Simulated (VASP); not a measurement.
## LaSb under changes of volume

One of the cells (35.308 Å³/atom); the others are scaled copies at fixed shape and fractional positions:

```xyz
2
Lattice="0.0000 3.2806 3.2806 3.2806 0.0000 3.2806 3.2806 3.2806 0.0000" Properties=species:S:1:pos:R:3 pbc="T T T"
La    0.0000    0.0000    0.0000
Sb    3.2806    3.2806    3.2806
```

```yaml
Program: VASP 6.6.1
Functional: r2SCAN
Potentials_or_basis: VASP PAW PBE potentials, release 64 (La, Sb)
Cutoff: 520 eV
k_mesh: 6 × 6 × 6
Occupations: fermi-dirac, width 0.05 eV
Spin: no spin polarisation
```

```tsv
volume (Å³/atom)	energy over the lowest point (meV/atom)	pressure (GPa)
33.895	10.41	2.4
34.601	2.49	1.2
35.308	0.00	0.0
36.014	2.40	-1.1
36.720	?	?
```

Q: What does the run at 36.720 Å³/atom give?

A: Energy over the lowest point 9.17 meV/atom; pressure -2.0 GPa.

Worked out: A Birch-Murnaghan fit of order 2 (a polynomial in V^(-2/3)) to the other rows has its minimum at 35.30 Å³/atom with B0 = V·E''(V) = 56 GPa. It gives 9.24 meV/atom at 36.720 Å³/atom, against the run's 9.17, and -dE/dV = -2.0 GPa, against -2.0.

Energies are extrapolated to zero smearing.

Caveats: the PAW data sets were made with another functional, which shifts forces and pressure a little.

Run times: 5 timed runs behind this (r2SCAN equation of state; inputs of 2 atoms) took 1.8 to 2.6 min of wall time each (median 1.9 min), on one MPI rank of Intel Xeon Platinum 8259CL (Skylake/Cascade Lake). Launch command: `mpirun -np 1 vasp_std > vasp.out`. The hosts were shared with other jobs, which can slow a run.
